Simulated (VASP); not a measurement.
**GeSe: single point with PBE+D3(BJ)**

The system is GeSe.

```xyz
2
Lattice="0.0000 2.7061 2.7061 2.7061 0.0000 2.7061 2.7061 2.7061 0.0000" Properties=species:S:1:pos:R:3 pbc="T T T"
Ge    0.0000    0.0000    0.0000
Se    2.7061    2.7061    2.7061
```

Measurements of this composition are mostly on another form, of space group No. 62.

* Program: VASP 6.6.1
* Task: single point
* Functional: PBE
* Dispersion: D3(BJ)
* Potentials or basis: VASP PAW PBE potentials, release 64 (Ge_d, Se)
* Cutoff: 520 eV
* k mesh: 12 × 12 × 12
* Occupations: gaussian, width 0.01 eV
* Spin: no spin polarisation
* Dipole correction: no
* Further INCAR settings: ALGO = Normal; EDIFF = 1e-07; NBANDS = 17

```
Pressure                   : 7.3 GPa
Band gap on the k mesh     : 0.41 eV, indirect (least direct gap 0.45 eV)
Dispersion energy per atom : -0.389 eV
```

Levels at points of the mesh, in eV from the valence-band top:
```
           k point  band 6  band 7  band 8  band 9  band 10  band 11  band 12  band 13  band 14  band 15
(0.00, 0.00, 0.00)  -15.89   -4.93   -2.65   -2.65    -2.65     4.46     4.46     4.46     5.75     5.75
(0.50, 0.00, 0.00)  -14.07  -10.24   -2.41   -2.41     0.00     0.45     0.45     0.55     9.81    11.41
(0.50, 0.50, 0.00)  -13.64   -7.42   -7.32   -4.79    -4.79     2.29     6.33     6.33     7.92    11.16
```

Run time: 25 s on 1 thread of Intel(R) Xeon(R) Platinum 8559C (Emerald Rapids) (shared host), peak memory 0.2 GiB.

A k mesh can miss the band edges.
